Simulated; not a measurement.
TlF (started from an entry of an open crystallographic database) (r2SCAN+rVV10 geometry), in the program:

```
CELL_PARAMETERS angstrom
0.00000 2.75637 2.75655
2.75607 0.00000 2.75655
2.75607 2.75637 0.00000
ATOMIC_POSITIONS crystal
Tl 0.00000 0.00000 0.00000
F 0.50000 0.50000 0.50000
```

G0W0@PBE with 229 empty bands, a screening cutoff of 180 eV and a 6×6×6 mesh (PAW, contour deformation) gives 3.111 eV over the mesh points, from a PBE gap of 1.935 eV; it sums over 239 bands with 259 plane waves in the screening and a wave cutoff of 420 eV. G0W0 here is at a finite number of bands, screening cutoff and k mesh, not at the basis limit. No spin polarisation and no zero-point or thermal motion.

Task: Estimate the gap with starting point PBE0.

Result: 3.901 eV (+0.790 eV), from a Kohn-Sham gap of 3.517 eV.

Task: Estimate the gap with starting point r2SCAN, with them a wave cutoff of 500 eV.

Result: 3.331 eV (+0.220 eV), from a Kohn-Sham gap of 2.274 eV.

Task: Estimate the gap with potentials of the kind norm-conserving, with them a wave cutoff of 1320 eV.

Result: 3.084 eV (-0.027 eV), from a Kohn-Sham gap of 1.941 eV.

Spin-orbit coupling is left out; in compounds of Pb, Bi, Tl or Hg it can lower a gap by up to about 1 eV, split its edges or invert the bands.

With a shallow d shell on the cation, G0W0 converges slowly in bands and cutoff, so these values are in doubt.

Cost: 4 timed runs behind this (inputs of 2 atoms) took 23 to 93 s of wall time each, on one NVIDIA H100 GPU, with 2 threads of AMD EPYC 7R13 (Zen 3). The hosts were shared, so the times are rough. The program was a development build.
